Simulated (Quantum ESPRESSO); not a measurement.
# LiAg (Pm-3m) in Quantum ESPRESSO: reference runs, part 2 of 2

Quantum ESPRESSO 7.5.

## 3. Single point, PBE (atoms moved at random, drawn with an rms of 0.05 Å)

The input, pw.in:

```
&CONTROL
  calculation = 'scf'
  prefix = 'pwscf'
  outdir = './tmp'
  pseudo_dir = './pseudo'
  tprnfor = .true.
  tstress = .true.
  disk_io = 'nowf'
/
&SYSTEM
  ibrav = 0
  nat = 2
  ntyp = 2
  ecutwfc = 60
  ecutrho = 440
  nbnd = 18
  occupations = 'smearing'
  smearing = 'fd'
  degauss = 0.00367493
/
&ELECTRONS
  conv_thr = 4d-10
  electron_maxstep = 120
  mixing_beta = 0.5
/
ATOMIC_SPECIES
Ag   107.8682 Ag_ONCV_PBE-1.0.oncvpsp.upf
Li     6.9400 li_pbe_v1.4.uspp.F.UPF
CELL_PARAMETERS angstrom
   3.1680000000    0.0000000000    0.0000000000
   0.0000000000    3.1680000000    0.0000000000
   0.0000000000    0.0000000000    3.1680000000
ATOMIC_POSITIONS crystal
Ag     0.4869300000    0.5025630000    0.4912450000
Li     0.0187110000    0.0081100000    0.0211060000
K_POINTS automatic
8 8 8 0 0 0
```

Potentials or basis: SSSP 1.3 efficiency PBE.

Run with:

```sh
$ OMP_NUM_THREADS=1 pw.x -in pw.in > pw.out
```

pw.out:

```text
This program is part of the open-source Quantum ESPRESSO suite
     for quantum simulation of materials; please cite
[... 6 lines left out ...]
     --------------------
     sticks:   dense  smooth     PW     G-vecs:    dense   smooth      PW
     Sum        1245     673    221                33371    13397    2373

     Using Slab Decomposition

     bravais-lattice index     =            0
     lattice parameter (alat)  =       5.9867  a.u.
     unit-cell volume          =     214.5617 (a.u.)^3
     number of atoms/cell      =            2
     number of atomic types    =            2
     number of electrons       =        22.00
     number of Kohn-Sham states=           18
     kinetic-energy cutoff     =      60.0000  Ry
     charge density cutoff     =     440.0000  Ry
     scf convergence threshold =      4.0E-10
     mixing beta               =       0.5000
     number of iterations used =            8  plain     mixing
     Exchange-correlation=  SLA  PW   PBX  PBC
                           (   1   4   3   4   0   0   0)

     celldm(1)=   5.986652  celldm(2)=   0.000000  celldm(3)=   0.000000
     celldm(4)=   0.000000  celldm(5)=   0.000000  celldm(6)=   0.000000

     crystal axes: (cart. coord. in units of alat)
               a(1) = (   1.000000   0.000000   0.000000 )
               a(2) = (   0.000000   1.000000   0.000000 )
               a(3) = (   0.000000   0.000000   1.000000 )

     reciprocal axes: (cart. coord. in units 2 pi/alat)
               b(1) = (  1.000000  0.000000  0.000000 )
[... 50 lines left out ...]
     Starting wfcs are   15 randomized atomic wfcs +    3 random wfcs

     Self-consistent Calculation

     iteration #  1     ecut=    60.00 Ry     beta= 0.50
     Davidson diagonalization with overlap
     ethr =  1.00E-02,  avg # of iterations =  5.1

     Threshold (ethr) on eigenvalues was too large:
     Diagonalizing with lowered threshold

     Davidson diagonalization with overlap
     ethr =  8.39E-04,  avg # of iterations =  1.2

     total energy              =    -301.76272721 Ry
     estimated scf accuracy    <       0.19091653 Ry
[... 12 lines left out ...]
     total energy              =    -301.83353454 Ry
     estimated scf accuracy    <       0.00073639 Ry

     iteration #  4     ecut=    60.00 Ry     beta= 0.50
     Davidson diagonalization with overlap
     c_bands:  1 eigenvalues not converged
     c_bands:  1 eigenvalues not converged
     ethr =  3.35E-06,  avg # of iterations =  4.7

     total energy              =    -301.83382514 Ry
     estimated scf accuracy    <       0.00024100 Ry

     iteration #  5     ecut=    60.00 Ry     beta= 0.50
     Davidson diagonalization with overlap
     ethr =  1.10E-06,  avg # of iterations =  2.0
[... 32 lines left out ...]
     iteration # 10     ecut=    60.00 Ry     beta= 0.50
     Davidson diagonalization with overlap
     ethr =  4.46E-12,  avg # of iterations =  2.0

     End of self-consistent calculation

     Number of k-points >= 100: set verbosity='high' to print the bands.

     the Fermi energy is    10.4466 ev

!    total energy              =    -301.83387048 Ry
     estimated scf accuracy    <          4.2E-12 Ry
     smearing contrib. (-TS)   =      -0.00020340 Ry
     internal energy E=F+TS    =    -301.83366708 Ry

     The total energy is F=E-TS. E is the sum of the following terms:
     one-electron contribution =    -169.75737113 Ry
     hartree contribution      =      88.97998708 Ry
     xc contribution           =     -30.50594689 Ry
     ewald contribution        =    -190.55033614 Ry

     convergence has been achieved in  10 iterations

     Forces acting on atoms (cartesian axes, Ry/au):

     atom    1 type  1   force =     0.00944577    0.00168487    0.00889834
     atom    2 type  2   force =    -0.00944577   -0.00168487   -0.00889834

     Total force =     0.018506     Total SCF correction =     0.000000

     Computing stress (Cartesian axis) and pressure

          total   stress  (Ry/bohr**3)                   (kbar)     P=        5.70
   0.00003367   0.00000341   0.00001785            4.95        0.50        2.63
   0.00000341   0.00004737   0.00000321            0.50        6.97        0.47
   0.00001785   0.00000321   0.00003529            2.63        0.47        5.19

=------------------------------------------------------------------------------=
   JOB DONE.
=------------------------------------------------------------------------------=
```

It took 1.8 min on 1 thread of Arm Neoverse V1, shared host; peak memory 0.19 GiB.

Results:

* Free energy: -4106.6590 eV
* Pressure: 0.6 GPa
* Largest force: 0.336 eV/Å
* Band gap on the k mesh: none (metal or under the smearing width)

Forces on the atoms (eV/Å):
```
Ag   0.243  0.043  0.229
Li  -0.243 -0.043 -0.229
```

Stress tensor (GPa, compression positive):
```
0.50 0.05 0.26
0.05 0.70 0.05
0.26 0.05 0.52
```

## 4. Single point, PBE, 14.94 Å³/atom

Changes to pw.in since step 3:

```diff
@@ -29,8 +29,8 @@
 CELL_PARAMETERS angstrom
-   3.1680000000    0.0000000000    0.0000000000
-   0.0000000000    3.1680000000    0.0000000000
-   0.0000000000    0.0000000000    3.1680000000
+   3.1033287924    0.0000000000    0.0000000000
+   0.0000000000    3.1033287924    0.0000000000
+   0.0000000000    0.0000000000    3.1033287924
 ATOMIC_POSITIONS crystal
-Ag     0.4869300000    0.5025630000    0.4912450000
-Li     0.0187110000    0.0081100000    0.0211060000
+Ag     0.5000000000    0.5000000000    0.5000000000
+Li     0.0000000000    0.0000000000    0.0000000000
 K_POINTS automatic
```

Run with:

```sh
$ OMP_NUM_THREADS=1 pw.x -in pw.in > pw.out
```

Run time: 16 s. Hardware: 1 thread of Arm Neoverse V1, shared host; peak memory 0.09 GiB.

It converged, with:

```
Free energy            : -4106.6608 eV
Pressure               : 3.5 GPa
Band gap on the k mesh : none (metal or under the smearing width)
```

## 5. Single point, PBE, 15.26 Å³/atom

Changes to pw.in since step 4:

```diff
@@ -29,5 +29,5 @@
 CELL_PARAMETERS angstrom
-   3.1033287924    0.0000000000    0.0000000000
-   0.0000000000    3.1033287924    0.0000000000
-   0.0000000000    0.0000000000    3.1033287924
+   3.1251839406    0.0000000000    0.0000000000
+   0.0000000000    3.1251839406    0.0000000000
+   0.0000000000    0.0000000000    3.1251839406
 ATOMIC_POSITIONS crystal
```

Run with:

```sh
$ OMP_NUM_THREADS=1 pw.x -in pw.in > pw.out
```

It took 17 s on 1 thread of Arm Neoverse V1, shared host; peak memory 0.08 GiB.

Results (log left out):

```yaml
Free_energy: -4106.6722 eV
Pressure: 2.3 GPa
Band_gap_on_the_k_mesh: none (metal or under the smearing width)
```

## 6. Single point, PBE, 15.58 Å³/atom

Changes to pw.in since step 5:

```diff
@@ -29,5 +29,5 @@
 CELL_PARAMETERS angstrom
-   3.1251839406    0.0000000000    0.0000000000
-   0.0000000000    3.1251839406    0.0000000000
-   0.0000000000    0.0000000000    3.1251839406
+   3.1467376144    0.0000000000    0.0000000000
+   0.0000000000    3.1467376144    0.0000000000
+   0.0000000000    0.0000000000    3.1467376144
 ATOMIC_POSITIONS crystal
```

Potentials or basis: SSSP 1.3 efficiency PBE.

Run with:

```sh
$ OMP_NUM_THREADS=1 pw.x -in pw.in > pw.out
```

Run time: 17 s. Hardware: 1 thread of Arm Neoverse V1, shared host; peak memory 0.09 GiB.

The run converged. Its results:

| Item | Value |
| --- | --- |
| Free energy | -4106.6792 eV |
| Pressure | 1.2 GPa |
| Band gap on the k mesh | none (metal or under the smearing width) |

## 7. Single point, PBE, 15.90 Å³/atom

Changes to pw.in since step 6:

```diff
@@ -29,5 +29,5 @@
 CELL_PARAMETERS angstrom
-   3.1467376144    0.0000000000    0.0000000000
-   0.0000000000    3.1467376144    0.0000000000
-   0.0000000000    0.0000000000    3.1467376144
+   3.1680000000    0.0000000000    0.0000000000
+   0.0000000000    3.1680000000    0.0000000000
+   0.0000000000    0.0000000000    3.1680000000
 ATOMIC_POSITIONS crystal
```

Run with:

```sh
$ OMP_NUM_THREADS=1 pw.x -in pw.in > pw.out
```

Wall time 17 s (1 thread of Arm Neoverse V1, shared host); peak memory 0.09 GiB.

The run converged. Its results:

```
Free energy            : -4106.6822 eV
Pressure               : 0.3 GPa
Band gap on the k mesh : none (metal or under the smearing width)
```

## 8. Single point, PBE, 16.22 Å³/atom

Changes to pw.in since step 7:

```diff
@@ -29,5 +29,5 @@
 CELL_PARAMETERS angstrom
-   3.1680000000    0.0000000000    0.0000000000
-   0.0000000000    3.1680000000    0.0000000000
-   0.0000000000    0.0000000000    3.1680000000
+   3.1889807439    0.0000000000    0.0000000000
+   0.0000000000    3.1889807439    0.0000000000
+   0.0000000000    0.0000000000    3.1889807439
 ATOMIC_POSITIONS crystal
```

Run with:

```sh
$ OMP_NUM_THREADS=1 pw.x -in pw.in > pw.out
```

It took 17 s on 1 thread of Arm Neoverse V1, shared host; peak memory 0.09 GiB.

It converged, with:

```yaml
Free_energy: -4106.6818 eV
Pressure: -0.5 GPa
Band_gap_on_the_k_mesh: none (metal or under the smearing width)
```

## 9. Single point, PBE, 16.53 Å³/atom

Changes to pw.in since step 8:

```diff
@@ -29,5 +29,5 @@
 CELL_PARAMETERS angstrom
-   3.1889807439    0.0000000000    0.0000000000
-   0.0000000000    3.1889807439    0.0000000000
-   0.0000000000    0.0000000000    3.1889807439
+   3.2096889913    0.0000000000    0.0000000000
+   0.0000000000    3.2096889913    0.0000000000
+   0.0000000000    0.0000000000    3.2096889913
 ATOMIC_POSITIONS crystal
```

Potentials or basis: SSSP 1.3 efficiency PBE.

Run with:

```sh
$ OMP_NUM_THREADS=1 pw.x -in pw.in > pw.out
```

It took 17 s on 1 thread of Arm Neoverse V1, shared host; peak memory 0.09 GiB.

Results (log left out):

```yaml
Free_energy: -4106.6782 eV
Pressure: -1.3 GPa
Band_gap_on_the_k_mesh: none (metal or under the smearing width)
```

## 10. Single point, PBE, 16.85 Å³/atom

Changes to pw.in since step 9:

```diff
@@ -29,5 +29,5 @@
 CELL_PARAMETERS angstrom
-   3.2096889913    0.0000000000    0.0000000000
-   0.0000000000    3.2096889913    0.0000000000
-   0.0000000000    0.0000000000    3.2096889913
+   3.2301334214    0.0000000000    0.0000000000
+   0.0000000000    3.2301334214    0.0000000000
+   0.0000000000    0.0000000000    3.2301334214
 ATOMIC_POSITIONS crystal
```

Run with:

```sh
$ OMP_NUM_THREADS=1 pw.x -in pw.in > pw.out
```

Run time: 15 s. Hardware: 1 thread of Arm Neoverse V1, shared host; peak memory 0.09 GiB.

Results (log left out):

```yaml
Free_energy: -4106.6718 eV
Pressure: -1.9 GPa
Band_gap_on_the_k_mesh: none (metal or under the smearing width)
```

## 11. Equation of state, PBE

Potentials or basis: SSSP 1.3 efficiency PBE.

This step only gathers the single runs of the series.

Results:

```
Equilibrium volume                      : 16.01 Å³/atom
Bulk modulus                            : 43 GPa
Pressure derivative of the bulk modulus : 4.8
```

Energy against volume, from the lowest point:
```csv
volume (Å³/atom),energy (meV/atom)
14.944,10.75
15.261,5.03
15.579,1.53
15.897,0.00
16.215,0.24
16.533,2.04
16.851,5.25
```

## 12. Summary

| task | cell | gap on the mesh (eV) | pressure (GPa) |
| --- | --- | --- | --- |
| single point | as given | none | 0.3 |
| single point | atoms moved at random, drawn with an rms of 0.05 Å | none | 0.6 |
| equation of state | as given | - | - |

Alike in all rows: level PBE; potentials or basis SSSP 1.3 efficiency PBE; no spin polarisation; k mesh 8 × 8 × 8; cutoff (eV) 816; smearing fermi-dirac 0.05 eV.

Absolute energies hang on the potentials; compare differences alone.
